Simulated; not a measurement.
# Field gradients at the nuclei in HfSeO

The cell is an entry of the Crystallography Open Database (COD), relaxed with PBE at fixed cell and then changed (all 4 O of one site replaced by Se, ions relaxed).

```cif
data_HfSeO
_symmetry_space_group_name_H-M 'P2_1/c'
_symmetry_Int_Tables_number 14
_cell_length_a 5.1180
_cell_length_b 5.1857
_cell_length_c 5.2841
_cell_angle_alpha 90.000
_cell_angle_beta 99.352
_cell_angle_gamma 90.000
loop_
_atom_site_label
_atom_site_type_symbol
_atom_site_symmetry_multiplicity
_atom_site_Wyckoff_symbol
_atom_site_fract_x
_atom_site_fract_y
_atom_site_fract_z
Hf Hf 4 e 0.2537 0.1269 0.1521
Se Se 4 e 0.3344 0.8209 0.5339
O O 4 e 0.0682 0.4046 0.2913
```

One atom of each set is listed.

Level of theory: DFT, PBE, plane waves and PAW, scalar-relativistic, 420 eV cutoff, Γ-centred 4×4×4 k-points, Fermi–Dirac smearing 0.02 eV.

Conventions: |V_zz| ≥ |V_yy| ≥ |V_xx|, η = (V_xx − V_yy)/V_zz, C_Q = eQV_zz/h.

¹⁷⁷Hf: I = 7/2, Q = 3365 mb; 17O: I = 5/2, Q = -25.58 mb. Q values from Pyykkö, Mol. Phys. 116, 1328 (2018).

(1) Which values are expected at the nuclei?

Results:

(1) 

```json
{"site": "Hf", "atoms": "4", "first shell": "3 O at 1.94–2.07 Å, 6 Se at 2.46–3.17 Å; also 4 Hf at 2.93–3.46 Å", "V_zz (10²¹ V/m²)": "21.6", "η": "0.84", "C_Q (MHz)": "1754"}
{"site": "Se", "atoms": "4", "first shell": "6 Hf at 2.46–3.17 Å, 3 Se at 2.58–2.74 Å; also 3 Hf at 3.68–4.11 Å", "V_zz (10²¹ V/m²)": "-13.73", "η": "0.30", "C_Q (MHz)": "–"}
{"site": "O", "atoms": "4", "first shell": "3 Hf at 1.94–2.07 Å", "V_zz (10²¹ V/m²)": "-3.45", "η": "0.85", "C_Q (MHz)": "2.14"}
```

The structure holds Se–Se bonds (2.58 Å).

Se has no stable isotope with a ground-state quadrupole moment in the table, so no C_Q is given.

The substituted crystal keeps its parent's cell, where the PBE pressure is 88 GPa, so with PBE the cell would grow if it were relaxed. The run finds no gap above 0.1 eV (a metal, or nearly one), so the gradients can move by 10 % or more with the k-mesh. Without spin–orbit coupling the gradients at and beside Hf can be off by some per cent, at some sites by more.

Time and hardware: the run behind this (12 atoms in its input) took 4 min of wall time on one thread of Intel Xeon Platinum 8375C (Ice Lake). The command was `dft run input.yaml --threads 1 --pin off --max-ram 3072MiB --backend cpu --events-out ev --progress --plain --runs-dir out`. The host was shared, and the program was a development build.
